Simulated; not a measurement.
# CoTe: relaxation and properties

Aim: for CoTe, find the equilibrium cell, see whether it has a gap, which orbitals make up the states near it and how charge is shared and repeat the electronic structure at other levels of theory.

The COD entry's cell or inner coordinates are ideal or old and differ from later refinements, so a difference from it is no clean test against experiment.

Computed with an electronic-structure code (DFT PBE, scalar-relativistic, plane waves, PAW, unless a step's input says otherwise).

### 1 Starting point

The structure is hexagonal, space group P6_3/mmc (No. 194). Conventional cell: a = 3.886 Å, b = 3.886 Å, c = 5.360 Å, α = 90.00°, β = 90.00°, γ = 120.00°. Co (site symmetry -3m) has 6 Te at 2.61 Å and 2 Co at 2.68 Å as nearest neighbours. Te (site symmetry -6m2) has 6 Co at 2.61 Å as nearest neighbours.

Coordinates:

```
CELL_PARAMETERS angstrom
3.88600 0.00000 0.00000
-1.94300 3.36537 0.00000
0.00000 0.00000 5.36000
ATOMIC_POSITIONS crystal
Co 0.00000 0.00000 0.00000
Co 0.00000 0.00000 0.50000
Te 0.33333 0.66667 0.25000
Te 0.66667 0.33333 0.75000
```

The structure comes from the Crystallography Open Database.

### 2 Probe: one point at the start

input.yaml

```yaml
crystal:
  lattice:
    - [3.8859979566, 0.0, 0.0]
    - [-1.9429989783, 3.3653729494, 0.0]
    - [0.0, 0.0, 5.36]
  atoms:
    - { symbol: Co, position: [0.0, 0.0, 0.0], spin: 3.0 }
    - { symbol: Co, position: [0.0, 0.0, 0.5], spin: 3.0 }
    - { symbol: Te, position: [0.3333333333, 0.6666666667, 0.25] }
    - { symbol: Te, position: [0.6666666667, 0.3333333333, 0.75] }
basis:
  ecutwfc: 420
kpoints:
  mp_grid: { grid: [6, 6, 4] }
hamiltonian:
  xc: pbe
scf:
  occupations: { method: gaussian, width: 0.1 }
  lower_state_search: "off"
output:
  forces: true
  stress: true
  eigenvalues: true
  populations: true
magnetization:
  spin_polarized: true
```

Output, cut to the lines that bear on the results:

```text
Warning: RAYON_NUM_THREADS=1 ignored (pool sized by the plan → 1); use --threads N
[...]
Pseudopotentials: kind: paw
Pseudopotential: Co, paw, valence charge 17, recommended cutoff 420 eV (normal), Co.paw
Pseudopotential: Te, paw, valence charge 16, recommended cutoff 420 eV (normal), Te.paw
Functional definition: PBE
[...]
Crystal: 4 atoms, lattice volume = 70.097 Å³
Basis set: ecut = 420 eV, 1397 PW (Γ), exchange–correlation on 54×54×72 points (8 copies of the dense FFT grid, shifted against one another)
Bands: 44, of which v1, the nominal top of the filled ones, is band 33 counted from 1 (32 counted from 0)
Symmetry: 24 space group operations
Space group: P63/mmc (ITA 194), of the structure as read, at distance tolerance 4.1e-5 Å
[...]
Fermi energy:    15.815287 eV
[...]
--- Forces (eV/Å), atoms counted from 1 ---
  atom   1  Co     0.00000000     0.00000000    -0.00000000
  atom   2  Co     0.00000000    -0.00000000     0.00000000
  atom   3  Te     0.00000000    -0.00000000    -0.00000000
  atom   4  Te    -0.00000000     0.00000000     0.00000000
[...]
--- Stress (GPa, compression-positive) ---
        0.696691       0.000000       0.000000
       -0.000000       0.696691      -0.000000
        0.000000      -0.000000      -0.547325
  P = ⅓ Tr σ = 0.2820 GPa (2.820 kbar)
--- Band table (eV; the first three rows and the last of 42) ---
[...]
--- Löwdin populations: 4 sites ---
  site symbol       q [e]    m [muB]
     0     Co     16.7709     0.0997
     1     Co     16.7709     0.0997
     2     Te     15.9423     0.0073
     3     Te     15.9423     0.0073
  spilling = 0.008692 (of n_electrons = 66.000000)
```

It took 17 s on 1 thread of an Arm CPU, shared host; peak memory 0.4 GiB.

Per atom:

| atom | moment in the atom's sphere (μB) | Löwdin electrons |
| --- | --- | --- |
| Co1 | 0.10 | 16.77 |
| Co2 | 0.10 | 16.77 |
| Te3 | 0.00 | 15.94 |
| Te4 | 0.00 | 15.94 |

The Löwdin counts miss 0.57 of the 66 electrons, which the atomic orbitals do not span, so they are no charges.

From the probe: pressure 0.3 GPa, largest force 0.00 eV/Å, gap on this mesh none (metal). By this gap the next run takes a mesh of 12×12×8.

### 3 Full relaxation

input.yaml

```yaml
crystal:
  lattice:
    - [3.8859979566, 0.0, 0.0]
    - [-1.9429989783, 3.3653729494, 0.0]
    - [0.0, 0.0, 5.36]
  atoms:
    - { symbol: Co, position: [0.0, 0.0, 0.0], spin: 0.11 }
    - { symbol: Co, position: [0.0, 0.0, 0.5], spin: 0.11 }
    - { symbol: Te, position: [0.3333333333, 0.6666666667, 0.25] }
    - { symbol: Te, position: [0.6666666667, 0.3333333333, 0.75] }
basis:
  ecutwfc: 420
kpoints:
  mp_grid: { grid: [12, 12, 8] }
hamiltonian:
  xc: pbe
scf:
  occupations: { method: gaussian, width: 0.1 }
output:
  forces: true
  stress: true
  eigenvalues: true
  populations: true
magnetization:
  spin_polarized: true
relax:
  adjacent_minimum: "off"
  f_tol: 0.005
  max_steps: 80
  cell: { stress_tol: 0.05 }
```

Output:

```text
Warning: RAYON_NUM_THREADS=1 ignored (pool sized by the plan → 1); use --threads N
Engine: dft, aarch64-unknown-linux-gnu
[... 4 set-up lines as earlier in the session ...]
  parameter kappa = 0.804
  parameter beta = 0.06672455060314922
  exchange = pbe_x(kappa = kappa, mu = beta*pi^2/3)
  correlation = pbe_c(beta = beta)
Crystal: 4 atoms, lattice volume = 70.097 Å³
Basis set: ecut = 420 eV, 1397 PW (Γ), exchange–correlation on 54×54×72 points (8 copies of the dense FFT grid, shifted against one another)
Bands: 40, of which v1, the nominal top of the filled ones, is band 33 counted from 1 (32 counted from 0)
[... 2 set-up lines as earlier in the session ...]
Magnetic group: BNS 194.263 (UNI 1493), of the structure as read, at distance tolerance 4.1e-5 Å
k-points: 95 of 1152
Non-local potential: Co, projectors of the file, l = 0: 3, l = 1: 2, l = 2: 3, l = 3: 1
Non-local potential: Te, projectors of the file, l = 0: 2, l = 1: 2, l = 2: 2, l = 3: 2
PAW form: soft (Blöchl's): semilocal exchange-correlation on the pseudo side does not see the compensation charge
PAW one-centre angular grid: Co, 590 points (default); XC on 64 Gauss nodes
PAW one-centre angular grid: Te, 590 points (default); XC on 64 Gauss nodes
Initial density: superposition of atomic densities (chi_scale 0.1, normalization cell)
Starting moments: Σ|m| = 0.22 μB on 2 of 4 sites
Initial wavefunctions: pseudopotential atomic-orbital guess
Functional: x = pbe(κ = 0.804, μ = 0.2195149727645171), c = pbe(β = 0.06672455060314922)
SCF iter   1: F=—  HF=-24207.628516 eV  |F-HF|=—  |Δ(HF+E_count)|=         —  Δρ=2.66e-2 (↑2.61e-2 ↓2.66e-2)  dr2=2.47e0  dr2_m=3.10e-4  M=0.194 μB ∫|m|=0.210 μB  β_m=0.30  ethr=3.10e-3  ⟨swp⟩=5.9  Hψ=27100  notcnv=0
Mixer restart at iter 1: flushing history
preconditioner: auto → Kerker (q_TF=auto, 2.701 Å⁻¹)  [metal: Δε(μ)=0.002 eV  Ē_g=7.188 eV  σ=0.100 eV  W_gap=0.01  n_scr=22 (ndim 8)  ℏωp=24.3 eV  f_vac=0.000  D(μ)=3.87/eV (n_scr^D=34)]
spin=Collinear: Kerker preconditioning applied to the charge; magnetization (m = ρ↑ − ρ↓) channel mixes plain (no charge-response kernel on spin).
SCF iter   2: F=—  HF=-24209.925530 eV  |F-HF|=—  |Δ(HF+E_count)|=    2.30e0  Δρ=2.13e-2 (↑2.05e-2 ↓2.13e-2)  dr2=1.92e0  dr2_m=2.10e-4  M=0.186 μB ∫|m|=0.203 μB  β_m=0.65  ethr=3.10e-3  ⟨swp⟩=2.0  Hψ=10072  notcnv=0  defer=354
SCF iter   3: F=—  HF=-24212.384753 eV  |F-HF|=—  |Δ(HF+E_count)|=    2.46e0  Δρ=9.34e-3 (↑8.10e-3 ↓9.34e-3)  dr2=4.53e-1  dr2_m=5.93e-4  M=0.148 μB ∫|m|=0.169 μB  β_m=0.75  ethr=2.90e-3  ⟨swp⟩=3.0  Hψ=12284  notcnv=0  defer=354
SCF iter   4: F=—  HF=-24211.808055 eV  |F-HF|=—  |Δ(HF+E_count)|=   5.77e-1  Δρ=3.06e-2 (↑3.06e-2 ↓2.89e-2)  dr2=1.60e0  dr2_m=5.27e-4  M=0.120 μB ∫|m|=0.138 μB  β_m=0.63  ethr=6.86e-4  ⟨swp⟩=3.1  Hψ=13605  notcnv=0  defer=369  recentre
SCF iter   5: F=—  HF=-24212.314487 eV  |F-HF|=—  |Δ(HF+E_count)|=   5.06e-1  Δρ=6.73e-3 (↑6.73e-3 ↓5.44e-3)  dr2=5.17e-2  dr2_m=3.43e-4  M=0.132 μB ∫|m|=0.149 μB  β_m=0.82  ethr=6.86e-4  ⟨swp⟩=3.0  Hψ=13102  notcnv=0  defer=364
SCF iter   6: F=—  HF=-24212.353005 eV  |F-HF|=—  |Δ(HF+E_count)|=         —  Δρ=4.24e-3 (↑4.24e-3 ↓1.33e-3)  dr2=7.82e-3  dr2_m=3.54e-3  M=0.075 μB ∫|m|=0.089 μB  β_m=0.82  ethr=7.83e-5  ⟨swp⟩=2.0  Hψ=15040  notcnv=0  defer=364
Mixer restart at iter 6: flushing history
SCF iter   7: F=—  HF=-24212.357440 eV  |F-HF|=—  |Δ(HF+E_count)|=   4.44e-3  Δρ=3.00e-3 (↑6.86e-4 ↓3.00e-3)  dr2=4.27e-3  dr2_m=1.35e-3  M=0.055 μB ∫|m|=0.064 μB  β_m=0.83  ethr=1.19e-5  ⟨swp⟩=2.0  Hψ=14694  notcnv=0  defer=364
SCF iter   8: F=—  HF=-24212.356885 eV  |F-HF|=—  |Δ(HF+E_count)|=   5.56e-4  Δρ=3.37e-3 (↑3.37e-3 ↓1.33e-3)  dr2=9.06e-3  dr2_m=7.34e-4  M=0.040 μB ∫|m|=0.047 μB  β_m=0.75  ethr=6.48e-6  ⟨swp⟩=2.0  Hψ=14669  notcnv=0  defer=364
SCF iter   9: F=—  HF=-24212.356073 eV  |F-HF|=—  |Δ(HF+E_count)|=   8.11e-4  Δρ=5.72e-4 (↑3.06e-4 ↓5.72e-4)  dr2=5.09e-5  dr2_m=1.16e-4  M=0.019 μB ∫|m|=0.023 μB  β_m=0.76  ethr=6.48e-6  ⟨swp⟩=2.0  Hψ=14972  notcnv=0  defer=361
SCF iter  10: F=—  HF=-24212.356140 eV  |F-HF|=—  |Δ(HF+E_count)|=   6.67e-5  Δρ=7.85e-4 (↑2.94e-4 ↓7.85e-4)  dr2=5.14e-4  dr2_m=4.10e-5  M=0.010 μB ∫|m|=0.011 μB  β_m=0.76  ethr=7.71e-8  ⟨swp⟩=2.0  Hψ=14400  notcnv=0  defer=361
SCF iter  11: F=—  HF=-24212.356182 eV  |F-HF|=—  |Δ(HF+E_count)|=   4.17e-5  Δρ=2.07e-4 (↑1.57e-4 ↓2.07e-4)  dr2=8.09e-5  dr2_m=4.44e-7  M=0.001 μB ∫|m|=0.002 μB  β_m=0.75  ethr=7.71e-8  ⟨swp⟩=2.0  Hψ=13930  notcnv=0  defer=361
SCF iter  12: F=—  HF=-24212.356175 eV  |F-HF|=—  |Δ(HF+E_count)|=   6.94e-6  Δρ=5.86e-5 (↑5.86e-5 ↓3.09e-5)  dr2=1.46e-6  dr2_m=9.52e-7  M=0.002 μB ∫|m|=0.002 μB  β_m=0.87  ethr=7.71e-8  ⟨swp⟩=2.0  Hψ=9677  notcnv=0  defer=361
SCF iter  13: F=—  HF=-24212.356175 eV  |F-HF|=—  |Δ(HF+E_count)|=   1.13e-7  Δρ=2.94e-5 (↑1.99e-5 ↓2.94e-5)  dr2=7.33e-7  dr2_m=2.98e-7  M=-0.001 μB ∫|m|=0.001 μB  β_m=0.94  ethr=2.21e-9  ⟨swp⟩=2.0  Hψ=11172  notcnv=0  defer=361
SCF iter  14: F=—  HF=-24212.356175 eV  |F-HF|=—  |Δ(HF+E_count)|=   2.90e-7  Δρ=3.60e-6 (↑3.60e-6 ↓3.53e-6)  dr2=6.09e-8  dr2_m=3.40e-11  M=-0.000 μB ∫|m|=0.000 μB  β_m=0.97  ethr=1.11e-9  ⟨swp⟩=2.0  Hψ=10049  notcnv=0  defer=361
SCF iter  15: F=-24212.356175 eV  HF=-24212.356175 eV  |F-HF|=1.77e-8  |Δ(HF+E_count)|=   3.07e-8  Δρ=3.30e-6 (↑2.75e-6 ↓3.30e-6)  dr2=2.34e-8  dr2_m=5.68e-11  M=-0.000 μB ∫|m|=0.000 μB  ethr=9.22e-11  ⟨swp⟩=8.4  Hψ=30095  notcnv=0
WARN: the starting moments were not kept: the SCF closed with an absolute magnetisation of 4.6e-5 μB, where they sum to 0.22 μB in size (2 sites). That is at most 0.1 of that sum. Measured as dr2_m measures the in/out step, that magnetisation stands 2.3e-9 eV from none, at or under the dr2_threshold of 1.0e-7 eV: it is no larger than a step whose dr2_m would equal this threshold. The system may hold no moment; this SCF shows only that its start led to no more than that. To try another start: raise the starting moments (crystal.atoms[].spin, magnetization.per_species, magnetization.initial_magnetization, or on a non-collinear deck that types none of these the spinor_matrix: blocks that start its atoms; where the total moment is fixed, keep their sum and leave initial_magnetization as it is; typed ones take the place of any that the run laid by itself, positive ones on a crystal's lanthanoids without a Hubbard term where scf.initial_density.shell_occupations: [] is typed) or, if the notice of its spin-set hold's release reads "site moments contracting" or "site moments show no strong build", lengthen the hold (scf.mixing.spin_hold: { on: { confirm: 4 } }). Each may lead to a state that holds a moment. A second SCF, from the converged charge density, with the starting moments and any scf.initial_density.shell_occupations laid on it anew, would have followed, and was not run: the deck does not ask for one (magnetization.retry_lost_moments is false, the default). To let it run, set magnetization.retry_lost_moments: true and run the deck again, where that key's refused combinations let it; where memory then withholds it, that run's warning says so.
SCF 1 converged in 15 iterations: F = -24212.356175 eV  dr2 = 2.34e-8
relax step   1: F+E_penalty+E_count = -24212.35617510 eV  Δ(F+E_penalty+E_count) = +0.000e0 eV  max|allowed force component| = 7.662e-18 eV/Å  Δτ_max = 0.0000 Å  P = +0.210 GPa  Ω = 70.097 Å³  (15 SCF iters, dr2 threshold 1.00e-7 eV, accepted)
[... 16 lines left out ...]
relax step   2: F+E_penalty+E_count = -24212.36144179 eV  Δ(F+E_penalty+E_count) = -5.267e-3 eV  max|allowed force component| = 1.156e-18 eV/Å  Δτ_max = 0.0000 Å  P = -0.150 GPa  Ω = 70.284 Å³  energy of the carried Pulay correction = -1.015e-4 eV  (8 SCF iters, dr2 threshold 4.00e-7 eV, accepted)
[... 12 lines left out ...]
relax step   3: F+E_penalty+E_count = -24212.36152837 eV  Δ(F+E_penalty+E_count) = -8.659e-5 eV  max|allowed force component| = 5.168e-18 eV/Å  Δτ_max = 0.0000 Å  P = +0.012 GPa  Ω = 70.185 Å³  energy of the carried Pulay correction = -5.745e-5 eV  (7 SCF iters, dr2 threshold 5.83e-8 eV, accepted)
[... 13 lines left out ...]
relax step   4: F+E_penalty+E_count = -24212.36161631 eV  Δ(F+E_penalty+E_count) = -8.793e-5 eV  max|allowed force component| = 5.240e-18 eV/Å  Δτ_max = 0.0000 Å  P = +0.014 GPa  Ω = 70.185 Å³  stress off target by 1.47e-2 GPa  SCF on the basis re-selected at this cell (its energy is not comparable with the rows above)  (8 SCF iters)
basis re-selected at this cell: Δ(F+E_penalty+E_count) = -8.793e-5 eV, ΔP = +0.002 GPa vs the last step (what re-selecting the basis moved, of the pressure what is left beyond the Pulay correction that the steps carried, after the strain that the cell walked since its last selection, with what the two solves' SCF thresholds leave and, on support functions, any second-order correction that the steps lacked; it is no measure of the basis error at this ecutwfc). This SCF's stress stands 1.47e-2 GPa from its target on what of the cell is left free (relax.cell.stress_tol is 5.00e-2 GPa) and its largest allowed force component is 5.24e-18 eV/Å (relax.f_tol is 5.00e-3 eV/Å): within both
SCF converged after 8 iterations
Magnetization: 0.0000 μB (33.0000 up, 33.0000 down)
Absolute magnetization: 0.0000 μB (∫|ρ↑−ρ↓|, with the PAW one-centre terms)
Spin contamination: 0.0000 ħ² per cell (⟨S²⟩ above its minimum at these occupations)
Per-site moments (μB) at R_I (Å): [(1.7660739332110358e-6, 1.079857750360925), (1.7660739330168828e-6, 1.079857750360925), (-7.745407951543163e-9, 1.079857750360925), (-7.745408147702431e-9, 1.079857750360925)]
Free energy (F): -24212.361616 eV
Harris-Foulkes:  -24212.361616 eV  (|F-HF|=0.00e0)
Internal energy: -24212.343436 eV  (E = F + TS)
E sigma→0 (E₀):  -24212.352526 eV
Entropy (-TS):   -0.018181 eV (-4.545 meV/atom)
Fermi energy:    15.745024 eV
--- Per-component energies (eV) ---
  E_band       = -908.236337
  E_kinetic    = 1275.191676
  E_local      = -8669.258166  (includes V_loc(G=0)·N_el)
  E_nonlocal   = 303.569533
  E_hartree    = 4280.115139
  E_xc         = -567.045498
  E_vxc        = -619.688462  (∫ρ·V_xc dr)
  E_paw        = -12367.209232  (= ΣΔE_a)
  E_vpaw       = -1758.280990  (= ΣTr[D̂ρ^β])
  E_aug_tail   = -0.000233  (compensation charges beyond the density's cutoff)
  E_ewald      = -8467.706654
  E_smearing   = -0.018181  (= −TS)
  E_closure    = -0.000000  (closes the sum)
  Σ components = -24212.361616   (vs F -24212.361616, Δ=0.00e0)
--- Forces (eV/Å), atoms counted from 1 ---
  atom   1  Co    -0.00000000     0.00000000    -0.00000000
  atom   2  Co     0.00000000     0.00000000     0.00000000
  atom   3  Te     0.00000000     0.00000000    -0.00000000
  atom   4  Te    -0.00000000    -0.00000000     0.00000000
  max |Σ_I F_I| component: 4.34e-19 eV/Å
--- Stress (GPa, compression-positive) ---
        0.013367      -0.000000      -0.000000
       -0.000000       0.013367      -0.000000
       -0.000000      -0.000000       0.014658
  P = ⅓ Tr σ = 0.0138 GPa (0.138 kbar)
--- Band table (eV; the first three rows and the last of 190) ---
  k-point 0 ↑: bands = ["-78.7979", "-78.7896", "-42.2131", "-42.1194", "-42.1171", "-42.1171", "-42.1080", "-42.1080", "-22.0555", "-22.0555", "-22.0478", "-22.0451", "-22.0327", "-22.0327", "-22.0308", "-22.0308", "-22.0297", "-22.0297", "1.1726", "4.4935", "8.5748", "11.3977", "11.3977", "13.0633", "13.7068", "13.7068", "14.1827", "14.1827", "14.8235", "14.8235", "15.0825", "15.0825", "16.2897", "17.1087", "17.8594", "17.8594", "18.0599", "20.2921", "21.1121", "21.1121"]
[... 3 lines left out ...]
--- Relaxed structure (3 steps of the walk, 3 accepted, 1 SCFs on fresh bases) ---
  F+E_penalty+E_count = -24212.36161631 eV   max|allowed force component| = 5.240e-18 eV/Å   (the final SCF, on the basis selected at the relaxed cell)
  cell:  # Å, volume = 70.1855 Å³
    - [3.9108696939932153, -1.936146690050964e-33, -1.8151375219227787e-34]
    - [-1.9554348469966076, 3.386912505888798, 1.169561295185966e-34]
    - [-3.338185703737795e-34, 8.345464259344488e-35, 5.29870900004154]
  atoms:
    - { symbol: Co, position: [-9.67940499489064e-35, 1.1624403174077159e-35, 2.33929224044236e-37] }
    - { symbol: Co, position: [5.093556605931474e-35, 1.281664965346969e-35, 0.5000000000000001] }
    - { symbol: Te, position: [0.33333333333333337, 0.6666666666666669, 0.25000000000000006] }
    - { symbol: Te, position: [0.6666666666666667, 0.33333333333333337, 0.7500000000000001] }
--- Löwdin populations: 4 sites ---
  site symbol       q [e]    m [muB]
     0     Co     16.7725     0.0000
     1     Co     16.7725     0.0000
     2     Te     15.9399     0.0000
     3     Te     15.9399     0.0000
  spilling = 0.008715 (of n_electrons = 66.000000)
```

It took 3 min on 1 thread of an Arm CPU, shared host; peak memory 0.64 GiB.

Relaxation path:

```csv
step,E - E(step 1) (eV/cell),largest force component (eV/Å),pressure (GPa),volume (Å³)
1,0.0000,0.0000,0.21,70.10
2,-0.0053,0.0000,-0.15,70.28
3,-0.0054,0.0000,0.01,70.19
4,-0.0054,0.0000,0.01,70.19
```

Step 1 is the start. Step 4 repeats the geometry before it on a plane-wave basis chosen anew for that cell, so its energy need not be comparable with the rows above.

|  | before | after | change |
| --- | --- | --- | --- |
| a (Å) | 3.886 | 3.911 | +0.6 % |
| b (Å) | 3.886 | 3.911 | +0.6 % |
| c (Å) | 5.360 | 5.299 | -1.1 % |
| volume (Å³/atom) | 17.52 | 17.55 | +0.1 % |
| shortest distance (Å) | 2.613 | 2.618 | +0.2 % |
| space group (0.01 Å) | P6_3/mmc | P6_3/mmc | same |

The run keeps the 24 symmetry operations of the start, so it could not have lowered the symmetry.

Per atom:

| atom | Löwdin electrons |
| --- | --- |
| Co1 | 16.77 |
| Co2 | 16.77 |
| Te3 | 15.94 |
| Te4 | 15.94 |

The Löwdin counts miss 0.58 of the 66 electrons, which the atomic orbitals do not span, so they are no charges.

(Continued in part 2 of 4.)
